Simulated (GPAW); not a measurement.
A run of GPAW 26.7.0:

Contents of run.py:

```python
from ase.calculators.mixing import SumCalculator
from ase.eos import EquationOfState
from ase.io import Trajectory, read
from ase.units import GPa
from dftd4.ase import DFTD4
from gpaw import GPAW, PW

atoms = read('POSCAR')

traj = Trajectory('eos.traj', 'w')
volumes, energies = [], []
for x in [0.94, 0.96, 0.98, 1.0, 1.02, 1.04, 1.06]:
    a = atoms.copy()
    a.set_cell(atoms.cell * x**(1 / 3), scale_atoms=True)
    calc = GPAW(mode=PW(600),
                xc='MGGA_X_R2SCAN+MGGA_C_R2SCAN',
                kpts={'size': (4, 4, 4), 'gamma': True},
                occupations={'name': 'fermi-dirac', 'width': 0.05},
                nbands=87,
                convergence={'density': 1e-05, 'energy': 1e-05},
                maxiter=150,
                txt=f'eos-{x:.2f}.txt')
    a.calc = SumCalculator([calc, DFTD4(method='r2scan')])
    energies.append(a.get_potential_energy())
    volumes.append(a.get_volume())
    p = -a.get_stress()[:3].mean() / GPa
    calc.write(f'eos-{x:.2f}.gpw')
    traj.write(a)
    print(f'{x:.2f} {volumes[-1]:10.4f} A^3 {energies[-1]:14.6f} eV {p:9.3f} GPa', flush=True)

v0, e0, B = EquationOfState(volumes, energies, eos='birchmurnaghan').fit()
print(f'V0 = {v0:.4f} A^3, E0 = {e0:.6f} eV, B0 = {B / GPa:.2f} GPa')
```

The input POSCAR:

```
Nb3Au
1.0
    5.2150000000      0.0000000000      0.0000000000
    0.0000000000      5.2150000000      0.0000000000
    0.0000000000      0.0000000000      5.2150000000
Au Nb
2 6
Direct
    0.5000000000      0.5000000000      0.5000000000
    0.0000000000      0.0000000000      0.0000000000
    0.0000000000      0.5000000000      0.2500000000
    0.0000000000      0.5000000000      0.7500000000
    0.5000000000      0.2500000000      0.0000000000
    0.7500000000      0.0000000000      0.5000000000
    0.5000000000      0.7500000000      0.0000000000
    0.2500000000      0.0000000000      0.5000000000
```

Potentials or basis: GPAW PAW data sets (gpaw-data 1.2.1), pw.

The run is started by

```sh
$ OMP_NUM_THREADS=1 python run.py
```

Hardware: 1 thread of Arm Neoverse V1, with other jobs on the host.

Q: How long does it take, and how much memory?

A: Run time: 36 min on 1 thread of Arm Neoverse V1, with other jobs on the host, peak memory 1.7 GiB. Counts: scf iterations 87, plane waves 4632, bands 87, k points 11.
